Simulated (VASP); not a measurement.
KNiF3:

```xyz
5
Lattice="4.0000 0.0000 0.0000 0.0000 4.0000 0.0000 0.0000 0.0000 4.0000" Properties=species:S:1:pos:R:3 pbc="T T T"
Ni    2.0000    2.0000    2.0000
K     0.0000    0.0000    0.0000
F     2.0000    0.0000    2.0000
F     0.0000    2.0000    2.0000
F     2.0000    2.0000    0.0000
```

* Program: VASP 6.6.1
* Task: single point
* Functional: PBE
* Potentials or basis: VASP PAW PBE potentials, release 64 (Ni, K_sv, F)
* Cutoff: 520 eV
* k mesh: 7 × 7 × 7
* Occupations: fermi-dirac, width 0.05 eV
* Spin: collinear spin, ferromagnetic start
* Starting moments: [1.0, 0.0, 0.0, 0.0, 0.0] μB

On this cell: pressure 4.9 GPa; largest force zero by symmetry; net moment 2.00 μB per cell; site moments Ni +1.74; K -0.00; F +0.08 μB; band gap on the k mesh 0.76 eV, indirect (least direct gap 1.08 eV).

The same run follows on a disturbed copy (atoms moved at random, drawn with an rms of 0.05 Å):

```
Ni K F
1.0
     4.00000    0.00000    0.00000
     0.00000    4.00000    0.00000
     0.00000    0.00000    4.00000
Ni K F
1 1 3
Direct
  0.50338 0.49493 0.50152
  0.98747 0.00236 0.00796
  0.50656 0.98834 0.49547
  0.00020 0.49637 0.49662
  0.51431 0.50259 0.99878
```

Q: What does the disturbed cell give?

A: The energy moves by +4.0 meV/atom; pressure 5.1 GPa; largest force 0.380 eV/Å; net moment 2.00 μB per cell; site moments Ni +1.74; K -0.00; F +0.08 μB; band gap on the k mesh 0.76 eV, indirect (least direct gap 1.08 eV).

Forces in eV/Å, atoms in the order of the input:
```
Ni  -0.164 -0.182 -0.062
K    0.177 -0.053 -0.087
F   -0.093  0.365  0.049
F    0.222 -0.045  0.040
F   -0.142 -0.084  0.059
```

Stress tensor (GPa, compression positive):
```
 5.10 -0.02 -0.05
-0.02  5.18  0.02
-0.05  0.02  5.07
```

Caveats: an odd mesh through Γ misses points on the zone boundary, where band edges often lie; a cell with one magnetic atom can't hold antiferromagnetic order, which such compounds often take.

Of two timed runs behind this (PBE single point; inputs of 5 atoms), the shorter needed 1.9 min of wall time and the longer 12 min, on one MPI rank of AMD EPYC 7R43 (Zen 3). Launch command: `mpirun -np 1 vasp_std > vasp.out`. The hosts were shared, so the times are rough.
